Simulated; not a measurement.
A 3-atom cell of MoS₂ started from a crystallographic database, relaxed with r2SCAN+rVV10, was run in a PAW code under altered settings. All numbers are computed, without spin polarisation but where a row says otherwise.

```
CELL_PARAMETERS angstrom
1.58759 0.91660 6.19393
-1.58759 0.91660 6.19393
0.00000 -1.83319 6.19393
ATOMIC_POSITIONS crystal
Mo 0.00010 0.00010 0.00010
S 0.24979 0.24979 0.24979
S 0.41711 0.41711 0.41711
```

The base run's other keys:
```yaml
kpoints:
  mp_grid: { grid: [4, 4, 4] }
hamiltonian:
  xc: hse06
scf:
  occupations: { method: fixed }
  n_extra_bands: 4
```

It takes 19 iterations with 1035 plane waves at 420 eV and 13 k points, and leaves a mean stress of -2.77 GPa. The gap over this mesh is 1.752 eV. It ran on 4 threads of Arm Neoverse N1 (shared host).

Outcomes, with energy and stress as changes against the base:
```tsv
setting	outcome	ΔF (meV/atom)	Δ mean stress (GPa)	gap on the mesh (eV)	iterations	wall time
hamiltonian.xc: hf	converged	–	+4.3	6.538	42	26 s
PBE hybrid, exx coeff 0.5, unscreened	converged	–	-4.7	3.702	25	21 s
PBE hybrid, exx coeff 0.2, unscreened	converged	–	+0.9	2.178	18	18 s
PBE hybrid, exx coeff 0.2, omega 0.5 1/Å	converged	–	+2.0	1.385	15	17 s
scf.exx.max_outer_iter: 2	converged	0.0	0.0	1.752	21	18 s
kpoints.mp_grid.shift: [0.5, 0.5, 0.5]	converged	0.0	0.0	1.880	18	17 s
```
A dash marks a value that wasn't obtained or can't be compared. Stress is positive in compression. The base took 16 s.

- hamiltonian.xc: hf. The mean stress moves by +4.3 GPa and the gap on the mesh by +4.786 eV (to 6.538). It's another functional on the same cell, so totals aren't comparable.
- PBE hybrid, exx coeff 0.5, unscreened. That is 50 % exact exchange, at all ranges, against HSE06's 25 % screened at 0.208 1/Å. The mean stress moves by -4.7 GPa and the gap on the mesh by +1.950 eV (to 3.702). Totals of different functionals aren't comparable.
- PBE hybrid, exx coeff 0.2, unscreened. That is 20 % exact exchange, at all ranges, against HSE06's 25 % screened at 0.208 1/Å. The mean stress moves by +0.9 GPa and the gap on the mesh by +0.426 eV (to 2.178). Totals of different functionals aren't comparable.
- PBE hybrid, exx coeff 0.2, omega 0.5 1/Å. That is 20 % exact exchange, screened with ω = 0.5 1/Å, against HSE06's 25 % screened at 0.208 1/Å. The mean stress moves by +2.0 GPa and the gap on the mesh by -0.367 eV (to 1.385). Totals of different functionals aren't comparable.

Within 1 meV an atom, 0.1 GPa and 0.005 eV of the base stay: scf.exx.max_outer_iter: 2.

The runs are scalar-relativistic, without spin-orbit coupling.

The program warns that its thresholds are loose for a hybrid's stress.

The meshes of the hybrids are coarse, so their gaps aren't converged to the digits shown.
